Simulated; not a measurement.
The system is ZnFe3C.

```xyz
5
Lattice="3.7729 0.0000 0.0000 0.0000 3.7729 0.0000 0.0000 0.0000 3.7729" Properties=species:S:1:pos:R:3 pbc="T T T"
Zn    0.0000    0.0000    0.0000
Fe    1.8864    1.8864    0.0000
Fe    0.0000    1.8864    1.8864
Fe    1.8864    0.0000    1.8864
C     1.8864    1.8864    1.8864
```

The cell comes from a database or a generator and needn't be the stable form of this composition.

Base run:

| Property | Result |
| --- | --- |
| Program | unnamed code |
| Functional | PBE |
| Potentials or basis | built-in PAW |
| Cutoff | 420 eV (not typed: the program's choice for these potentials) |
| k mesh | 7 × 7 × 7 |
| Occupations | fermi-dirac, width 0.05 eV |
| Spin | collinear spin, antiferromagnetic start |
| Starting moments | [0.0, 3.0, -3.0, 3.0, 0.0] μB |

Its results: band gap on the k mesh none (metal or under the smearing width); pressure -1.0 GPa.

After a change of settings the same cell gave: band gap on the k mesh none (metal or under the smearing width); pressure -6.2 GPa. Which change was it?
A. spin from collinear spin, antiferromagnetic start to collinear spin, ferrimagnetic start; moments at the start from [0.0, 3.0, -3.0, 3.0, 0.0] to [0.0, 3.0, -1.5, 3.0, 0.0]
B. spin from collinear spin, antiferromagnetic start to collinear spin, random start; moments at the start from [0.0, 3.0, -3.0, 3.0, 0.0] to [0.0, -2.27, 0.26, -0.76, 0.0]
C. spin from collinear spin, antiferromagnetic start to no spin polarisation
D. spin from collinear spin, antiferromagnetic start to collinear spin, ferromagnetic start; moments at the start from [0.0, 3.0, -3.0, 3.0, 0.0] to [0.0, 3.0, 3.0, 3.0, 0.0]

C.

Caveats: the starting moments weren't kept (some runs).

Run times: 5 timed runs behind this (PBE single point; inputs of 5 atoms) needed 2 to 29 s of wall time each (median 14 s), on 2 threads of Intel Xeon Platinum 8259CL (Skylake/Cascade Lake). Launch command: `dft run input.yaml --threads 2 --pin off --max-ram 5632MiB --backend cpu --events-out ev --progress --plain --runs-dir out`. The hosts were shared, and the program was a development build.
